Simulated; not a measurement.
EuZn2Sb2

**What was measured.** “Properties of single crystalline AZn2Sb2 (A=Ca,Eu,Yb)”, 2012, arxiv:1202.4004 reports, for a bulk crystal of EuZn2Sb2 at 173 K: lattice constant a 4.4852 ± 0.0004 Å.

From “Observation of paramagnetic spin-degeneracy lifting in EuZn2Sb2”, 2024, arxiv:2407.14481, for a bulk crystal of EuZn2Sb2: lattice constant c 7.612 ± 0.001 Å.

The computed numbers are results of PBE, scalar-relativistic (collinear spin) in a plane-wave PAW code at 420 eV, Γ-centred 8×8×4 mesh, 0.05 eV Gaussian smearing; PAW files: the program's generated set soft_2.

```
CELL_PARAMETERS angstrom
4.55742 0.00000 0.00000
-2.27871 3.94684 0.00000
0.00000 0.00000 7.44756
ATOMIC_POSITIONS crystal
Eu 0.00000 0.00000 0.00000
Sb 0.66667 0.33333 0.73645
Sb 0.33333 0.66667 0.26355
Zn 0.66667 0.33333 0.35981
Zn 0.33333 0.66667 0.64019
```

The chain of runs began from a structure of the Materials Project database, expanded in volume; all values here are this work's own. Such entries can be computed or ordered models and not known phases.

Magnetic state: ferromagnetic, site spin moments Eu 6.83 μB.

The cell above was scaled in volume, and shape and atoms were relaxed at each volume within its symmetry. Energies are counted from the cell above.

The cell is relaxed to zero pressure at this level.

| V (Å³/atom) | ΔE (meV/atom) | P from the stress (GPa) |
| --- | --- | --- |
| 25.319 | 12.41 | 2.83 |
| 25.721 | 6.40 | 1.98 |
| 26.257 | 1.57 | 0.94 |
| 26.793 | 0.00 | 0.01 |
| 27.328 | 1.36 | -0.82 |
| 27.864 | 5.33 | -1.56 |
| 28.668 | 15.62 | -2.52 |
| 29.472 | 30.37 | -3.34 |

**Question.** Do the energies and the pressures agree? Compare −ΔE/ΔV between neighbouring points (1 meV/Å³ = 0.1602 GPa) with the mean of their pressures.

**Answer.** 
```tsv
interval (Å³/atom)	−ΔE/ΔV (GPa)	mean P (GPa)
25.32 to 25.72	2.4	2.4
25.72 to 26.26	1.4	1.5
26.26 to 26.79	0.5	0.5
26.79 to 27.33	-0.4	-0.4
27.33 to 27.86	-1.2	-1.2
27.86 to 28.67	-2.1	-2.0
28.67 to 29.47	-2.9	-2.9
```
They differ by 0.01 GPa at most.

**Question.** What do the two routes give for V0, B0 and B0′?

**Answer.** A third-order Birch–Murnaghan fit of the energies: V0 = 26.80 Å³/atom, B0 = 44 GPa, B0′ = 4.6. A polynomial of P in ln V, with B = −dP/d ln V at P = 0: V0 = 26.80 Å³/atom, B0 = 44 GPa, B0′ = 4.6.

B0·V0 = 43.6 GPa × 26.80 Å³ = 7.30 eV/atom sets the scale: near the minimum ΔE ≈ ½ B0 V0 x², with x = V/V0 − 1, and a pressure of 0.4 GPa squeezes the volume by about 1 %. At the ends of the curve: x = −5.5 % predicts 11.2 meV/atom and the run gives 12.4; x = +10.0 % predicts 36.2 meV/atom and the run gives 30.4. The curve is steeper than the parabola on the compressed side and flatter on the expanded side: the bulk modulus rises with pressure.

**Against experiment.** A measured lattice constant a of EuZn2Sb2 is 4.4852 Å (173 K; “Properties of single crystalline AZn2Sb2 (A=Ca,Eu,Yb)”, 2012, arxiv:1202.4004); the calculated 4.557 Å misses it by +1.6 %. 2 values of this kind are on record (4.4852 to 4.4873 Å); this one was drawn at random, those with a stated uncertainty first. Against the measured lattice constant c of EuZn2Sb2, 7.612 Å (“Observation of paramagnetic spin-degeneracy lifting in EuZn2Sb2”, 2024, arxiv:2407.14481), the calculated 7.448 Å is off by -2.2 %. 2 values of this kind are on record (7.593 to 7.612 Å); this one was drawn at random, those with a stated uncertainty first. The calculation is for a static lattice, without zero-point motion or thermal expansion, which are too small to cover a miss of this size.

Without a U the 4f levels of Eu lie too near the Fermi level, so their share of the states there, and what hangs on it, is overstated. Spin–orbit coupling, which matters for such heavy elements, is left out. The run wasn't fully tested for a lower electronic state. Site moments are of spin, integrated over atomic spheres. The run is a metal.

The two lattice errors have opposite signs, so they largely cancel in the volume, and a reasonable equilibrium volume hides a cell that is too flat. PBE more often lengthens both axes slightly, so the short c axis points to a fault in the balance of bonding rather than a uniform one. One possible cause is spurious mixing of Eu 4f with Sb 5p states, which would strengthen the Eu–Sb contacts between the Zn–Sb layers; the Eu dataset is another. The agreement of energies and pressures can't settle this, since it tests consistency and not accuracy.

The spin moment is close to that of a half-filled 4f shell, as expected for divalent Eu, which donates its two valence electrons to the Zn–Sb framework. The modest bulk modulus fits largely ionic Eu–Sb contacts beside polar covalent Zn–Sb bonds. It stiffens on compression as closed-shell repulsion grows steeply. The compound is known to order antiferromagnetically at low temperature, and the ferromagnetic state alone gives no exchange energy to compare with that.

Timing: 8 of the runs behind this (inputs of 5 atoms) needed 41 to 61 s of wall time each (median 45 s), on 4 threads of Arm Neoverse V2. Launch command: `dft run input.yaml --threads 4 --pin off --max-ram 7168MiB --backend cpu --events-out ev --progress --plain --runs-dir out`. The hosts were shared, and the program was a development build.
